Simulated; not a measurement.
# AlGaN2 (P3m1), a film clamped to a substrate

These are results of DFT r2SCAN, scalar-relativistic, plane waves, PAW, not measurements. The runs took a 500 eV cutoff, a Γ-centred 12×12×6 mesh and Gaussian smearing (0.05 eV). No spin polarisation. Energies are free energies at this smearing, counted from the undisturbed cell; pressure is positive in compression.

The starting cell (as given, not relaxed at this level; it stands at -0.4 GPa, and it needn't be the usual structure):

```xyz
4
Lattice="3.1453 0.0000 0.0000 -1.5726 2.7239 0.0000 0.0000 0.0000 5.0969" Properties=species:S:1:pos:R:3 pbc="T T T"
Al    3.1453    0.0000    5.0931
Ga    1.5726    0.9080    2.5340
N     1.5726    0.9080    0.5699
N     3.1453    0.0000    3.2017
```

The cell (4 atoms, V0 = 43.67 Å³) is strained by p along both x and y and by q along z, fractional coordinates fixed. τp = (1/V0) ∂E/∂p = (σxx + σyy)(1 + p)(1 + q) and τq = (1/V0) ∂E/∂q = σzz(1 + p)², with tension positive.

| p | q | ΔE (meV/atom) | τp (GPa) | τq (GPa) |
| --- | --- | --- | --- | --- |
| 0.000 | 0.000 | 0.00 | 0.88 | 0.33 |
| -0.040 | 0.000 | 65.21 | -51.71 | -5.33 |
| 0.040 | 0.000 | 55.81 | 37.81 | 5.12 |
| 0.000 | -0.040 | 27.66 | -4.79 | -21.82 |
| 0.000 | 0.040 | 23.87 | 5.62 | 16.29 |

Task: Get the second derivatives of the energy density.

Result: Central differences give A = ∂τp/∂p = 1119 GPa (C11 + C22 + 2 C12), C = ∂τq/∂q = 476 GPa (C33) and the cross term B = ∂τq/∂p = 131 GPa (C13 + C23); ∂τp/∂q = 130 GPa must equal B, and any difference shows higher-order terms. Steps this large leave an error of some per cent of A or C in all of these, which can swamp a small B. The ions are clamped.

Task: A film of this crystal grows with z along the normal on a substrate that imposes p. How does its thickness respond, and what does the misfit cost?

Result: Count p and q from the stress-free cell. A free surface needs τq = 0, so q = −(B/C) p = -0.27 p. The energy density left is (A − B²/C) p²/2 = M p², with the biaxial modulus M = 542 GPa; a misfit of 1 % costs 3.69 meV/atom, against 3.81 meV/atom if the thickness were held.

At p = -0.080 the energies along q are 507.2 (q = -0.080), 365.3 (q = -0.040), 300.5 (q = 0.000), 292.2 (q = 0.040), 324.8 (q = 0.080) meV/atom.

Task: Does the linear rule hold at this misfit?

Result: A parabola through the lowest point and its neighbours has its minimum at q = 0.028, 290.4 meV/atom. With the stress left in the starting cell, τp0 and τq0, linear elasticity gives q = −(τq0 + Bp)/C = 0.021 and E = V0(τp0 p + τq0 q + Ap²/2 + Bpq + Cq²/2)/N = 231.9 meV/atom. The energies differ by more than a tenth, so the quadratic law fails here: the gap holds the anharmonic part, with some error from the wide steps. Cubic terms also shift the vertex of so wide a parabola.

Forces appear on the atoms along this scan, and letting them relax would lower the energy and soften the response.

Misfit is paid for almost entirely in the plane: letting the thickness adjust lowers the cost at 1 % only from 3.81 to 3.69 meV/atom. The geometry of the wurtzite-like network explains this. Three of the four bonds at each atom lie close to the basal plane and take up most of the in-plane strain, while strain along z acts mainly on the fourth, axial bond, so the two are weakly coupled.

The thickness response of -0.27 p is well below what is known for AlN and GaN. The likely cause is the frozen internal coordinate: in the real crystal the cation and nitrogen layers shift against each other, trading bond stretching for softer angle bending and strengthening the coupling. The linear rule is therefore not a reliable guide to the thickness of a real film.

The excess energy at large compression fits the steepening short-range repulsion between ions, also seen in the larger in-plane stress under compression than under equal tension. Whether such a film would stay coherent or relax through dislocations remains open.

Cost: 25 of the runs behind this (r2SCAN single point; inputs of 4 atoms) took 10 to 22 s of wall time each (median 14 s), on one thread of Arm Neoverse V2 or Intel Xeon at 2.7 GHz. Launch command: `dft run input.yaml --threads 1 --pin off --max-ram 2560MiB --backend cpu --events-out ev --progress --plain --runs-dir out`. The hosts were shared, so the times are rough. The program was a development build.
